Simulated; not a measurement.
ScGa3, 4 atoms in the cell. The structure is cubic, space group Pm-3m (No. 221). The conventional cell has a = 4.095 Å, b = 4.095 Å, c = 4.095 Å, α = 90.00°, β = 90.00°, γ = 90.00°. Ga (site symmetry 4/mmm) is surrounded by 8 Ga at 2.90 Å and 4 Sc at 2.90 Å. Sc (site symmetry m-3m) is surrounded by 12 Ga at 2.90 Å. 

* Program: an electronic-structure code
* Task: band structure
* Functional: r2SCAN
* Potentials or basis: built-in PAW
* Cutoff: 500 eV (not typed: the program's choice for these potentials)
* k mesh: 5 × 5 × 5
* Occupations: fermi-dirac, width 0.05 eV
* Spin: spin-orbit coupling, no magnetisation
* Path: [["G", "X", "M", "G", "R", "X"], ["M", "R"]]
* Points for each segment of the path: 14

Potentials or basis: built-in PAW.

The run is started by

```bash
$ dft run input.yaml --threads 2 --pin off --max-ram 5632MiB --backend cpu --events-out ev --progress --plain --runs-dir out
```

Hardware: 2 threads of Intel(R) Xeon(R) Platinum 8488C (Sapphire Rapids), with other jobs on the host.

Q: How long does it take, and how much memory?

A: Wall time 43 s on 2 threads of Intel(R) Xeon(R) Platinum 8488C (Sapphire Rapids), with other jobs on the host, peak memory 0.92 GiB. Counts: scf iterations 9, plane waves 1743, k points 10, bands 60.
